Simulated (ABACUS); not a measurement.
# Bi (Im-3m) in ABACUS: further runs

One crystal, Bi, is run at these levels: PBE; tasks: equation of state.

All numbers are computed with ABACUS 3.10.1; they aren't measurements. Logs are shortened: lines on timing, memory, paths and dates and some standing lists are left out, and cuts for length are marked.

## (1) Starting point

The structure is cubic, space group Im-3m (No. 229). The conventional cell has a = 3.963 Å, b = 3.963 Å, c = 3.963 Å, α = 90.00°, β = 90.00°, γ = 90.00°. Around Bi (site symmetry m-3m) lie 8 Bi at 3.43 Å.

This isn't the form of Bi at room conditions, which is rhombohedral.

## (2) Equation of state, PBE, 29.25 Å³/atom (volume scaled by 0.94)

The input, INPUT:

```
INPUT_PARAMETERS
suffix              Bi
calculation         scf
basis_type          lcao
pseudo_dir          ./
orbital_dir         ./
symmetry            1
dft_functional      pbe
ecutwfc             100
pseudo_rcut         10
nspin               1
nbands              9
ks_solver           genelpa
smearing_method     fd
smearing_sigma      0.00367493
scf_thr             1e-07
scf_nmax            100
mixing_type         broyden
mixing_beta         0.7
cal_force           1
cal_stress          1
out_mul             1
```

The input, STRU:

```
ATOMIC_SPECIES
Bi 208.9804 Bi.upf

NUMERICAL_ORBITAL
Bi_confined-atom_8au_1s1p1d.orb

LATTICE_CONSTANT
1.8897261246

LATTICE_VECTORS
-1.9409818243 1.9409818243 1.9409818243
1.9409818243 -1.9409818243 1.9409818243
1.9409818243 1.9409818243 -1.9409818243

ATOMIC_POSITIONS
Direct

Bi
0.0
1
0.0000000000 0.0000000000 0.0000000000 1 1 1
```

The input, KPT:

```
K_POINTS
0
Gamma
9 9 9 0 0 0
```

Potentials or basis: PseudoDojo NC SR 0.4.1 PBE standard, SZ LCAO (the cutoffs set its grid).

Run with:

```
$ OMP_NUM_THREADS=1 mpirun -np 4 abacus > log
```

running log:

```text
ABACUS v3.10.1

               Atomic-orbital Based Ab-initio Computation at UStc

 ------------------------------------------------------------------------------------

 READING GENERAL INFORMATION
                           global_out_dir = OUT.Bi/
                           global_in_card = INPUT
                               pseudo_dir = ./
                              orbital_dir = ./
                                    DSIZE = 4
                                    GSIZE = 1

 READING UNITCELL INFORMATION
                                    ntype = 1
                  lattice constant (Bohr) = 1.88973
              lattice constant (Angstrom) = 1

 READING ATOM TYPE 1
                               atom label = Bi
                      L=0, number of zeta = 1
                      L=1, number of zeta = 1
                      L=2, number of zeta = 1
             number of atom for this type = 1

                        TOTAL ATOM NUMBER = 1
DIRECT COORDINATES
    atom                   x                   y                   z     mag                  vx                  vy                  vz
taud_Bi1            0.0000000000        0.0000000000        0.0000000000  0.0000        0.0000000000        0.0000000000        0.0000000000

                          Volume (Bohr^3) = 197.388
                             Volume (A^3) = 29.2499

 Lattice vectors: (Cartesian coordinate: in unit of a_0)
             -1.94098            +1.94098            +1.94098
             +1.94098            -1.94098            +1.94098
             +1.94098            +1.94098            -1.94098
 Reciprocal vectors: (Cartesian coordinate: in unit of 2 pi/a_0)
                   +0           +0.257602           +0.257602
            +0.257602                  +0           +0.257602
            +0.257602           +0.257602                  +0
 The esolver type has been set to : ksdft_lcao

                PAO radial cut off (Bohr) = 10

 Read in pseudopotential file is Bi.upf
                     pseudopotential type = NC
          exchange-correlation functional = PBE
                 nonlocal core correction = 1
                        valence electrons = 15
                                     lmax = 2
                           number of zeta = 3
                     number of projectors = 6
                           L of projector = 0
                           L of projector = 0
                           L of projector = 1
                           L of projector = 1
                           L of projector = 2
                           L of projector = 2
     initial pseudo atomic orbital number = 9

 SETUP THE ELECTRONS NUMBER
            electron number of element Bi = 15
      total electron number of element Bi = 15
            AUTOSET number of electrons:  = 15
                           occupied bands = 8
                                   NLOCAL = 9
                                   NBANDS = 9
                                   NBANDS = 9
                                   NLOCAL = 9

%%%%%%%%%%%%%%%%%%%%%%%%%%%%%%%%%%%%%%%%%%%%%%%%%%%%%%%%%%%%%%%%%%%%%%%%%%%%%%%%%%%%%%%%%%%%%%%%%%%%%%%%%%
 Warning: the number of valence electrons in pseudopotential > 5 for Bi: [Xe] 4f14 5d10 6s2 6p3
 Pseudopotentials with additional electrons can yield (more) accurate outcomes, but may be less efficient.
 If you're confident that your chosen pseudopotential is appropriate, you can safely ignore this warning.
%%%%%%%%%%%%%%%%%%%%%%%%%%%%%%%%%%%%%%%%%%%%%%%%%%%%%%%%%%%%%%%%%%%%%%%%%%%%%%%%%%%%%%%%%%%%%%%%%%%%%%%%%%

 SETUP THE PLANE WAVE BASIS
 energy cutoff for charge/potential (unit:Ry) = 400
            fft grid for charge/potential = [ 45, 45, 45 ]
                        fft grid division = [ 3, 3, 3 ]
        big fft grid for charge/potential = [ 15, 15, 15 ]
                                     nbxx = 900
                                     nrxx = 24300

 SETUP PLANE WAVES FOR CHARGE/POTENTIAL
                    number of plane waves = 26563
                         number of sticks = 1215

 PARALLEL PW FOR CHARGE/POTENTIAL
     PROC   COLUMNS(POT)             PW
        1            303           6641
        2            304           6641
        3            304           6640
        4            304           6641
 --------------- sum -------------------
        4           1215          26563
                            number of |g| = 247
                                  max |g| = 36.0991
                                  min |g| = 0.132717

----------- Double Check Mixing Parameters Begin ------------
mixing_type: broyden
mixing_beta: 0.7
mixing_gg0: 1
mixing_gg0_min: 0.1
mixing_ndim: 8
----------- Double Check Mixing Parameters End ------------

 LATTICE VECTORS: (CARTESIAN COORDINATE: IN UNIT OF A0)
             -1.94098            +1.94098            +1.94098
             +1.94098            -1.94098            +1.94098
[... 59 lines left out ...]
       minimum distributed K point number = 35
[... stars of the k points ...]

[... K-POINTS CARTESIAN COORDINATES: 35 rows ...]

[... K-POINTS DIRECT COORDINATES: 35 rows ...]

 SETUP PLANE WAVES FOR WAVE FUNCTIONS
     energy cutoff for wavefunc (unit:Ry) = 100
              fft grid for wave functions = [ 45, 45, 45 ]
                    number of plane waves = 4897
                         number of sticks = 391

 PARALLEL PW FOR WAVE FUNCTIONS
     PROC   COLUMNS(POT)             PW
        1             98           1225
        2             98           1225
        3             97           1223
        4             98           1224
 --------------- sum -------------------
        4            391           4897

 SET NONLOCAL PSEUDOPOTENTIAL PROJECTORS
 max number of nonlocal projetors among all species is 6

 -------------------------------------------
 SELF-CONSISTENT
 -------------------------------------------

 SETUP SEARCHING RADIUS FOR PROGRAM TO SEARCH ADJACENT ATOMS
                  longest orb rcut (Bohr) = 8
   longest nonlocal projector rcut (Bohr) = 2.54
                     search radius (Bohr) = 21.1
              searching radius is (Bohr)) = 21.1
         searching radius unit is (Bohr)) = 1.89
                         PeriodicBoundary = 1
                        Radius(unit:lat0) = 11.2
                                   glayer = [ 6, 6, 6 ]
                             glayer_minus = [ 5, 5, 5 ]

Find the coordinate range of the input atom(unit:lat0).
                                  min_tau = [ -29.1, -29.1, -29.1 ]
                                  max_tau = [ 29.1, 29.1, 29.1 ]
                                BoxNumber = [ 11, 11, 11 ]

 SETUP EXTENDED REAL SPACE GRID FOR GRID INTEGRATION
                          real space grid = [ 45, 45, 45 ]
                 big cell numbers in grid = [ 15, 15, 15 ]
             meshcell numbers in big cell = [ 3, 3, 3 ]
                        extended fft grid = [ 24, 24, 24 ]
                dimension of extened grid = [ 64, 64, 64 ]
                            UnitCellTotal = 125
              Atom number in sub-FFT-grid = 1
    Local orbitals number in sub-FFT-grid = 9
                                ParaV.nnr = 3725
                                 init_chg = atomic

 LCAO ALGORITHM --------------- ION=   1  ELEC=   1--------------------------------

 Density error is 0.00558185595987
----------------------------------------------------------
     Energy           Rydberg                 eV
----------------------------------------------------------
 E_KohnSham     -164.0614773707      -2232.1709145402
 E_Harris       -163.9154089125      -2230.1835512105
 E_Fermi        0.9801696660         13.3358924650
----------------------------------------------------------
[... 34 lines left out ...]
 LCAO ALGORITHM --------------- ION=   1  ELEC=   5--------------------------------

 Density error is 6.51868593309e-08
----------------------------------------------------------
     Energy           Rydberg                 eV
----------------------------------------------------------
 E_KohnSham     -164.0614504221      -2232.1705478857
 E_KS(sigma->0) -164.0613212290      -2232.1687901222
 E_Harris       -164.0614496495      -2232.1705373728
 E_band         -4.3499640639        -59.1842973643
 E_one_elec     -38.8472490410       -528.5439385827
 E_Hartree      29.8362369271        405.9428290866
 E_xc           -43.4301582724       -590.8976175470
 E_Ewald        -111.6200216494      -1518.6683053154
 E_entropy(-TS) -0.0002583864        -0.0035155271
 E_descf        0.0000000000         0.0000000000
 E_exx          0.0000000000         0.0000000000
 E_Fermi        0.9838324686         13.3857274501
----------------------------------------------------------

 charge density convergence is achieved
 final etot is -2232.1705479 eV
 EFERMI = 13.38572745 eV

 STATE ENERGY(eV) AND OCCUPATIONS    NSPIN == 1
 1/35 kpoint (Cartesian) = 0.0000 0.0000 0.0000 (846 pws)
       1       -9.64767     0.00274348
       2       -9.64767     0.00274348
       3       -9.64767     0.00274348
       4       -9.48488     0.00274348
       5       -9.48488     0.00274348
       6      -0.844055     0.00274348
       7        18.8408    1.13775e-50
       8        18.8408    1.13775e-50
       9        18.8408    1.13775e-50
[... 45 lines left out ...]
 6/35 kpoint (Cartesian) = 0.057245 -0.028622 -0.028622 (827 pws)
       1       -9.65442      0.0658436
       2       -9.63441      0.0658436
       3       -9.56430      0.0658436
       4       -9.50192      0.0658436
       5       -9.48785      0.0658436
       6      -0.128624      0.0658436
       7        14.4704    2.49456e-11
       8        17.1302    1.97121e-34
       9        17.9935    6.24947e-42

[... levels at 29 further k points ...]

 correction force for each atom along direction 1 is -3.09596e-14
 correction force for each atom along direction 2 is -1.09938e-14
 correction force for each atom along direction 3 is 1.11138e-14
------------------------------------------------------------------------------------------
 TOTAL-FORCE (eV/Angstrom)
------------------------------------------------------------------------------------------
                       Bi1         0.0000000000         0.0000000000         0.0000000000
------------------------------------------------------------------------------------------

----------------------------------------------------------------
 TOTAL-STRESS (KBAR)
----------------------------------------------------------------
       112.0111411795        -0.0000000000        -0.0000000000
        -0.0000000000       112.0111411795         0.0000000000
         0.0000000000         0.0000000000       112.0111411795
----------------------------------------------------------------
 TOTAL-PRESSURE: 112.011141 KBAR

 --------------------------------------------
 !FINAL_ETOT_IS -2232.1705478857211347 eV
 --------------------------------------------
```

Wall time 1.1 s (4 MPI ranks of INTEL XEON PLATINUM 8581C at 2.10GHz (Emerald Rapids), shared host); peak memory 0.4 GiB.

These settings aren't checked as converged: the numbers below hold their error.

Results:

```yaml
Free_energy: -2232.1705 eV
Pressure: 11.2 GPa
Band_gap_on_the_k_mesh: none (metal or under the smearing width)
```

Caveat: the atomic orbitals were generated for these runs and aren't a published set; spin-orbit coupling is left out, which moves the levels of the heavy elements; the basis of atomic orbitals isn't converged, which shifts pressures, moduli and gaps.

## (3) Equation of state, PBE, 29.87 Å³/atom (volume scaled by 0.96)

INPUT is that of step 2.

The input, STRU:

```
ATOMIC_SPECIES
Bi 208.9804 Bi.upf

NUMERICAL_ORBITAL
Bi_confined-atom_8au_1s1p1d.orb

LATTICE_CONSTANT
1.8897261246

LATTICE_VECTORS
-1.9546511608 1.9546511608 1.9546511608
1.9546511608 -1.9546511608 1.9546511608
1.9546511608 1.9546511608 -1.9546511608

ATOMIC_POSITIONS
Direct

Bi
0.0
1
0.0000000000 0.0000000000 0.0000000000 1 1 1
```

KPT is that of step 2.

Potentials or basis: PseudoDojo NC SR 0.4.1 PBE standard, SZ LCAO (the cutoffs set its grid).

Run with:

```
$ OMP_NUM_THREADS=1 mpirun -np 4 abacus > log
```

It took 1.1 s on 4 MPI ranks of INTEL XEON PLATINUM 8581C at 2.10GHz (Emerald Rapids), shared host; peak memory 0.4 GiB.

The run converged, but some of its settings lie outside the range that counts as converged, so its numbers aren't taken as properties of the crystal.

What came out:

| Item | Value |
| --- | --- |
| Free energy | -2232.2099 eV |
| Pressure | 9.1 GPa |
| Band gap on the k mesh | none (metal or under the smearing width) |

Caveat: the atomic orbitals were generated for these runs and aren't a published set; spin-orbit coupling is left out, which moves the levels of the heavy elements; the basis of atomic orbitals isn't converged, which shifts pressures, moduli and gaps.

## (4) Equation of state, PBE, 30.49 Å³/atom (volume scaled by 0.98)

INPUT is that of step 3.

The input, STRU:

```
ATOMIC_SPECIES
Bi 208.9804 Bi.upf

NUMERICAL_ORBITAL
Bi_confined-atom_8au_1s1p1d.orb

LATTICE_CONSTANT
1.8897261246

LATTICE_VECTORS
-1.9681319396 1.9681319396 1.9681319396
1.9681319396 -1.9681319396 1.9681319396
1.9681319396 1.9681319396 -1.9681319396

ATOMIC_POSITIONS
Direct

Bi
0.0
1
0.0000000000 0.0000000000 0.0000000000 1 1 1
```

KPT is that of step 3.

Run with:

```
$ OMP_NUM_THREADS=1 mpirun -np 4 abacus > log
```

It took 1.2 s on 4 MPI ranks of INTEL XEON PLATINUM 8581C at 2.10GHz (Emerald Rapids), shared host; peak memory 0.4 GiB.

These settings aren't checked as converged: the numbers below hold their error.

What came out:

| Property | Result |
| --- | --- |
| Free energy | -2232.2414 eV |
| Pressure | 7.2 GPa |
| Band gap on the k mesh | none (metal or under the smearing width) |

Caveat: the atomic orbitals were generated for these runs and aren't a published set; spin-orbit coupling is left out, which moves the levels of the heavy elements; the basis of atomic orbitals isn't converged, which shifts pressures, moduli and gaps.

## (5) Equation of state, PBE, 31.12 Å³/atom

INPUT is that of step 4.

The input, STRU:

```
ATOMIC_SPECIES
Bi 208.9804 Bi.upf

NUMERICAL_ORBITAL
Bi_confined-atom_8au_1s1p1d.orb

LATTICE_CONSTANT
1.8897261246

LATTICE_VECTORS
-1.9814305318 1.9814305318 1.9814305318
1.9814305318 -1.9814305318 1.9814305318
1.9814305318 1.9814305318 -1.9814305318

ATOMIC_POSITIONS
Direct

Bi
0.0
1
0.0000000000 0.0000000000 0.0000000000 1 1 1
```

KPT is that of step 4.

Run with:

```
$ OMP_NUM_THREADS=1 mpirun -np 4 abacus > log
```

Run time: 1 s. Hardware: 4 MPI ranks of INTEL XEON PLATINUM 8581C at 2.10GHz (Emerald Rapids), shared host; peak memory 0.4 GiB.

The run converged, but some of its settings lie outside the range that counts as converged, so its numbers aren't taken as properties of the crystal.

Results:

- Free energy: -2232.2660 eV
- Pressure: 5.5 GPa
- Band gap on the k mesh: none (metal or under the smearing width)

Caveat: the atomic orbitals were generated for these runs and aren't a published set; spin-orbit coupling is left out, which moves the levels of the heavy elements; the basis of atomic orbitals isn't converged, which shifts pressures, moduli and gaps.

## (6) Equation of state, PBE, 31.74 Å³/atom (volume scaled by 1.02)

INPUT is that of step 5.

The input, STRU:

```
ATOMIC_SPECIES
Bi 208.9804 Bi.upf

NUMERICAL_ORBITAL
Bi_confined-atom_8au_1s1p1d.orb

LATTICE_CONSTANT
1.8897261246

LATTICE_VECTORS
-1.9945529707 1.9945529707 1.9945529707
1.9945529707 -1.9945529707 1.9945529707
1.9945529707 1.9945529707 -1.9945529707

ATOMIC_POSITIONS
Direct

Bi
0.0
1
0.0000000000 0.0000000000 0.0000000000 1 1 1
```

KPT is that of step 5.

Potentials or basis: PseudoDojo NC SR 0.4.1 PBE standard, SZ LCAO (the cutoffs set its grid).

Run with:

```
$ OMP_NUM_THREADS=1 mpirun -np 4 abacus > log
```

It took 1.3 s on 4 MPI ranks of INTEL XEON PLATINUM 8581C at 2.10GHz (Emerald Rapids), shared host; peak memory 0.4 GiB.

The run converged, but some of its settings lie outside the range that counts as converged, so its numbers aren't taken as properties of the crystal.

Results:

```
Free energy            : -2232.2844 eV
Pressure               : 4.0 GPa
Band gap on the k mesh : none (metal or under the smearing width)
```

Caveat: the atomic orbitals were generated for these runs and aren't a published set; spin-orbit coupling is left out, which moves the levels of the heavy elements; the basis of atomic orbitals isn't converged, which shifts pressures, moduli and gaps.

## (7) Equation of state, PBE, 32.36 Å³/atom (volume scaled by 1.04)

INPUT is that of step 6.

The input, STRU:

```
ATOMIC_SPECIES
Bi 208.9804 Bi.upf

NUMERICAL_ORBITAL
Bi_confined-atom_8au_1s1p1d.orb

LATTICE_CONSTANT
1.8897261246

LATTICE_VECTORS
-2.0075049763 2.0075049763 2.0075049763
2.0075049763 -2.0075049763 2.0075049763
2.0075049763 2.0075049763 -2.0075049763

ATOMIC_POSITIONS
Direct

Bi
0.0
1
0.0000000000 0.0000000000 0.0000000000 1 1 1
```

KPT is that of step 6.

Run with:

```
$ OMP_NUM_THREADS=1 mpirun -np 4 abacus > log
```

Wall time 1.2 s (4 MPI ranks of INTEL XEON PLATINUM 8581C at 2.10GHz (Emerald Rapids), shared host); peak memory 0.4 GiB.

The run converged, but some of its settings lie outside the range that counts as converged, so its numbers aren't taken as properties of the crystal.

Results:

```yaml
Free_energy: -2232.2973 eV
Pressure: 2.7 GPa
Band_gap_on_the_k_mesh: none (metal or under the smearing width)
```

Caveat: the atomic orbitals were generated for these runs and aren't a published set; spin-orbit coupling is left out, which moves the levels of the heavy elements; the basis of atomic orbitals isn't converged, which shifts pressures, moduli and gaps.

## (8) Equation of state, PBE, 32.98 Å³/atom (volume scaled by 1.06)

INPUT is that of step 7.

The input, STRU:

```
ATOMIC_SPECIES
Bi 208.9804 Bi.upf

NUMERICAL_ORBITAL
Bi_confined-atom_8au_1s1p1d.orb

LATTICE_CONSTANT
1.8897261246

LATTICE_VECTORS
-2.0202919770 2.0202919770 2.0202919770
2.0202919770 -2.0202919770 2.0202919770
2.0202919770 2.0202919770 -2.0202919770

ATOMIC_POSITIONS
Direct

Bi
0.0
1
0.0000000000 0.0000000000 0.0000000000 1 1 1
```

KPT is that of step 7.

Run with:

```
$ OMP_NUM_THREADS=1 mpirun -np 4 abacus > log
```

Wall time 1.3 s (4 MPI ranks of INTEL XEON PLATINUM 8581C at 2.10GHz (Emerald Rapids), shared host); peak memory 0.4 GiB.

The run converged, but some of its settings lie outside the range that counts as converged, so its numbers aren't taken as properties of the crystal.

Results:

```
Free energy            : -2232.3054 eV
Pressure               : 1.5 GPa
Band gap on the k mesh : none (metal or under the smearing width)
```

Caveat: the atomic orbitals were generated for these runs and aren't a published set; spin-orbit coupling is left out, which moves the levels of the heavy elements; the basis of atomic orbitals isn't converged, which shifts pressures, moduli and gaps.

## (9) Equation of state, PBE

Potentials or basis: PseudoDojo NC SR 0.4.1 PBE standard, SZ LCAO (the cutoffs set its grid).

This step only gathers the single runs of the series.

These settings aren't checked as converged: the numbers below hold their error.

What came out:

```yaml
Equilibrium_volume: "33.88 Å³/atom (rough: see the caveat)"
Bulk_modulus: 52 GPa (rough)
```

Caveat: the atomic orbitals were generated for these runs and aren't a published set; the minimum lies near or beyond the end of the volumes run; spin-orbit coupling is left out, which moves the levels of the heavy elements; the basis of atomic orbitals isn't converged, which shifts pressures, moduli and gaps.
